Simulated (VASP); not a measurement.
The system is MgO2.

```
CELL_PARAMETERS angstrom
4.82861 0.00000 0.00000
0.00000 4.82861 0.00000
0.00000 0.00000 4.82861
ATOMIC_POSITIONS crystal
Mg 0.00000 0.00000 0.00000
Mg 0.50000 0.00000 0.50000
Mg 0.50000 0.50000 0.00000
Mg 0.00000 0.50000 0.50000
O 0.58942 0.91058 0.08942
O 0.91058 0.08942 0.58942
O 0.08942 0.58942 0.91058
O 0.41058 0.41058 0.41058
O 0.58942 0.58942 0.58942
O 0.91058 0.41058 0.08942
O 0.08942 0.91058 0.41058
O 0.41058 0.08942 0.91058
```

The cell is a database's computed one.

* Program: VASP 6.6.1
* Task: relaxation of cell and atoms
* Functional: PBE
* Dispersion: rVV10
* Potentials or basis: VASP PAW PBE potentials, release 64 (Mg, O)
* Cutoff: 600 eV
* k mesh: 6 × 6 × 6
* Occupations: fermi-dirac, width 0.05 eV
* Spin: no spin polarisation

At the start: pressure 3.6 GPa; volume 9.38 Å³/atom.

**Question.** How do energy, volume and symmetry change on relaxing?

**Answer.** Over 5 steps the energy falls by 2.5 meV/atom and the volume is 9.61 Å³/atom (+2.5 %); space group Pa-3 (No. 205, to 0.05 Å).

Step by step:
```
step  energy change (eV)  largest force (eV/Å)  pressure (GPa)  volume (Å³)
   1              0.0000                0.1193            3.60       112.58
   2             -0.0187                0.3253           -1.27       116.05
   3             -0.0264                0.1764            0.36       114.81
   4             -0.0293                0.0909           -0.18       115.66
   5             -0.0304                0.0003           -0.01       115.38
```

Final structure:
```
Mg O
1.0
     4.86825    0.00000    0.00000
     0.00000    4.86825    0.00000
     0.00000    0.00000    4.86825
Mg O
4 8
Direct
  0.00000 0.00000 0.00000
  0.50000 0.00000 0.50000
  0.50000 0.50000 0.00000
  0.00000 0.50000 0.50000
  0.58931 0.91069 0.08931
  0.91069 0.08931 0.58931
  0.08931 0.58931 0.91069
  0.41069 0.41069 0.41069
  0.58931 0.58931 0.58931
  0.91069 0.41069 0.08931
  0.08931 0.91069 0.41069
  0.41069 0.08931 0.91069
```

Cost: the VASP run behind this (12 atoms in its input) took 7.2 min on one MPI rank of Intel Xeon 6975P-C (Granite Rapids). The command was `mpirun -np 1 vasp_std > vasp.out`. The host was shared, so the time is rough.
